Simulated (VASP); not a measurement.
Crystal: ScCu.

```
Cu Sc
1.0
     3.25600    0.00000    0.00000
     0.00000    3.25600    0.00000
     0.00000    0.00000    3.25600
Cu Sc
1 1
Cartesian
  0.0000 0.0000 0.0000
  1.6280 1.6280 1.6280
```

* Program: VASP 6.6.1
* Task: single point
* Functional: PBE
* Potentials or basis: VASP PAW PBE potentials, release 64 (Cu, Sc_sv)
* Cutoff: 900 eV
* k mesh: 12 × 12 × 12
* Occupations: methfessel-paxton, width 0.05 eV
* Spin: no spin polarisation

On this cell: pressure 0.6 GPa; largest force zero by symmetry; band gap on the k mesh none (metal or under the smearing width).

The same run follows on a disturbed copy (grid = ENCUT=900 k=12x12x12 ISMEAR=1 SIGMA=0.05 PREC=Accurate EDIFF=1e-08 LREAL=False ADDGRID=False LASPH=True; atoms moved at random, drawn with an rms of 0.1 Å):

```
Cu Sc
1.0
     3.25600    0.00000    0.00000
     0.00000    3.25600    0.00000
     0.00000    0.00000    3.25600
Cu Sc
1 1
Direct
  0.97837 0.00907 0.00266
  0.48199 0.47736 0.47867
```

What changes?

The energy (extrapolated to zero smearing) moves by +14.5 meV/atom; pressure 1.0 GPa; largest force 0.451 eV/Å; band gap on the k mesh none (metal or under the smearing width).

Forces in eV/Å, atoms in the order of the input:
```
Cu   0.042 -0.357 -0.272
Sc  -0.042  0.357  0.272
```

Stress tensor (GPa, compression positive):
```
 1.04 -0.06 -0.04
-0.06  0.94  0.37
-0.04  0.37  0.98
```

Timing: of two timed runs behind this (PBE single point; inputs of 2 atoms), the shorter needed 91 s of wall time and the longer 15 min, on one MPI rank of Intel Xeon Platinum 8488C (Sapphire Rapids). Launch command: `mpirun -np 1 vasp_std > vasp.out`. The hosts were shared, so the times are rough.
